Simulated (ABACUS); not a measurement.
CuO (Tenorite):

```
Cu O
1.0
     2.34185   -1.71130    0.00000
     2.34185    1.71130    0.00000
    -0.85003    0.00000    5.05787
Cu O
2 2
Direct
  0.50000 0.00000 0.50000
  0.00000 0.50000 0.00000
  0.41840 0.58160 0.75000
  0.58160 0.41840 0.25000
```

```yaml
Program: ABACUS 3.10.1
Task: single point
Functional: PBEsol
Potentials_or_basis: PseudoDojo NC SR 0.4.1 PBEsol standard
Cutoff: 1252 eV
Density_cutoff: 5007 eV
Basis: plane waves
k_mesh: 10 × 10 × 5
Occupations: fermi-dirac, width 0.05 eV
Spin: no spin polarisation
```

On this cell: pressure -3.0 GPa; largest force 0.374 eV/Å; band gap on the k mesh none (metal or under the smearing width).

The same run follows on a disturbed copy (atoms moved at random, drawn with an rms of 0.05 Å):

```xyz
4
Lattice="2.3418 -1.7113 0.0000 2.3418 1.7113 0.0000 -0.8500 0.0000 5.0579" Properties=species:S:1:pos:R:3 pbc="T T T"
Cu    0.7398   -0.8817    2.5292
Cu    1.1850    0.8812    0.0393
O     1.6884    0.2902    3.8152
O     2.1015   -0.2909    1.2727
```

Problem. What does the disturbed cell give?

Solution. The energy (extrapolated to zero smearing) moves by +5.5 meV/atom; pressure -3.2 GPa; largest force 0.505 eV/Å; band gap on the k mesh none (metal or under the smearing width).

Forces on the atoms (eV/Å):
```
Cu  -0.046  0.138  0.376
Cu  -0.188  0.004 -0.329
O    0.097 -0.486 -0.098
O    0.138  0.343  0.051
```

Stress tensor (GPa, compression positive):
```
-3.69 -0.17 -0.75
-0.17 -0.66 -0.44
-0.75 -0.44 -5.37
```

Caveats: the run has no spin polarisation; semilocal functionals often make such compounds metallic where correlation or magnetic order opens a gap, which also shifts bond lengths.

Timing: of two timed runs behind this (PBEsol single point; inputs of 4 atoms), the shorter needed 1.8 min of wall time and the longer 3 min, on 4 MPI ranks of Intel Xeon Platinum 8259CL (Skylake/Cascade Lake). Launch command: `OMP_NUM_THREADS=1 mpirun -np 4 abacus > log`. The hosts were shared with other jobs, which can slow a run.
